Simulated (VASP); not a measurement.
## TbAs: equation of state with PBE

The system is TbAs.

```
Tb As
1.0
     0.00000    2.91200    2.91200
     2.91200    0.00000    2.91200
     2.91200    2.91200    0.00000
Tb As
1 1
Cartesian
  2.9120 2.9120 2.9120
  0.0000 0.0000 0.0000
```

| Quantity | Value |
| --- | --- |
| Program | VASP 6.6.1 |
| Task | equation of state |
| Functional | PBE |
| Potentials or basis | VASP PAW PBE potentials, release 64 (Tb, As) |
| Cutoff | 520 eV |
| k mesh | 8 × 8 × 8 |
| Occupations | fermi-dirac, width 0.05 eV |
| Spin | collinear spin, ferromagnetic start |
| Starting moments | [6.0, 0.0] μB |

```
Equilibrium volume : 24.95 Å³/atom (rough: see the caveat)
Bulk modulus       : 270 GPa (rough)
```

Energy against volume, from the lowest point:
```csv
volume (Å³/atom),energy (meV/atom)
23.211,77.19
23.705,61.14
24.199,50.31
24.693,44.22
25.187,0.00
25.681,79.93
26.175,86.93
```

All runs of the series together: 22 min on 1 thread of AMD EPYC 9R45 (Zen 5) (shared host).

Caveat: the fit is doubtful: noisy points or a state that changes with volume; the magnetic or orbital state may not be the lowest; without U or exact exchange the f levels are misplaced, which can close gaps and shift moments and volumes. The state reached can hang on the start; a lower one may exist.
